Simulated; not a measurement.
**Charge transition levels of the Cu on the Si site in SiC, term by term**

Theory: DFT PBE, scalar-relativistic, plane waves, PAW. (420 eV cutoff, 2×2×2 k-mesh, shifted by half a step, Gaussian smearing of 0.01 eV, collinear spin)

Host crystal, relaxed:

```yaml
crystal:
  lattice:
    - [0.00000, 2.18986, 2.18986]
    - [2.18986, 0.00000, 2.18986]
    - [2.18986, 2.18986, 0.00000]
  atoms:
    - { symbol: Si, position: [0.25000, 0.25000, 0.25000] }
    - { symbol: C, position: [0.00000, 0.00000, 0.00000] }
```

The Cu on the Si site was set at (0.250, 0.250, 0.250) of the host cell, in a supercell of 32 sites (336 Å³), relaxed at fixed cell in each charge q. The host's Kohn–Sham gap is 1.37 eV and its static dielectric constant 10.4 (mean). For each charge: the supercell's free energy over the neutral one with q electrons exchanged at the valence band top, F(q) − F(0) + qE_v; the image-charge term; and the term that aligns the potential far from the defect with the host's.

```json
{"q": "+1", "F(q) − F(0) + qE_v (eV)": "-0.379", "image charge (eV)": "0.288", "alignment (eV)": "0.060"}
{"q": "0", "F(q) − F(0) + qE_v (eV)": "0.000", "image charge (eV)": "0.000", "alignment (eV)": "0.000"}
{"q": "-1", "F(q) − F(0) + qE_v (eV)": "0.641", "image charge (eV)": "0.288", "alignment (eV)": "-0.170"}
```

Task: Add the terms and find the levels between neighbouring charges, ε(q/q′) = [A(q′) − A(q)]/(q − q′), with and without the two corrections.

Result: A(q): -0.030 eV for +1, 0.000 eV for 0, 0.759 eV for -1.
```tsv
level	corrected (eV over E_v)	uncorrected (eV)
(+1/0)	0.03	0.38
(0/-1)	0.76	0.64
```

As a check, a point charge in a simple cubic cell of this volume has q²αe²/(2εL) = 0.283 q² eV (e² = 14.40 eV Å, α = 2.837, L = 6.95 Å); the shape of the real cell can change it somewhat. The term grows as q², so it pushes donor levels down and acceptor levels up. The program doubts the alignment for q = +1, -1, so levels beside it are uncertain by about that term.

Task: Which of these charges is lowest with the Fermi level at the valence band top, at mid-gap and at the conduction band bottom?

Result: The line A(q) + qE_F that lies lowest gives the charge: +1 at E_F = 0.00 eV, 0 at E_F = 0.69 eV, -1 at E_F = 1.37 eV. In charge +1, -1 the cell has partly filled levels, from a carrier spread over the host's bands, a defect level that the small cell broadens into a band, or a degenerate defect level that the symmetric start can't split, so the levels beside it are doubtful. Charges beyond those computed could lie lower near the band edges.

Task: The neutral defect forms at 5.16 eV with atoms taken from and returned to the elements. What are the formation energies at those three Fermi levels, and what share of sites would hold the defect at 1200 K with E_F at mid-gap, if the host still stood at that temperature?

Result: E_f = E_f(0) + A(q) + qE_F = 5.13, 5.16, 4.54 eV. In the dilute limit the share is exp(−E_f/k_BT) = exp(−5.157/0.1034) = 2.2×10⁻²², leaving out degeneracy and vibrational entropy. Both elements stand at their elemental potentials, a limit that the host or competing compounds often put out of reach. The small cell and the narrow Kohn–Sham gap leave errors of tenths of an eV or more, which change the share by orders of magnitude.

Timing: 7 of the runs behind this took 1.4 s to 1.7 min of wall time each (median 5.4 s), on 1 to 4 threads of Arm Neoverse N1 or Arm Neoverse V1 (where recorded). For example: PBE single point, 2.5 s on 4 threads; PBE relaxation (3 runs), 64 s to 1.7 min each on 4 threads. Launch command of the longest: `dft run input.yaml --threads 4 --pin off --max-ram 6144MiB --backend cpu --events-out ev --progress --plain --runs-dir out`. Each time covers all that its run computed. Some machines were shared with other jobs. The program was a development build.
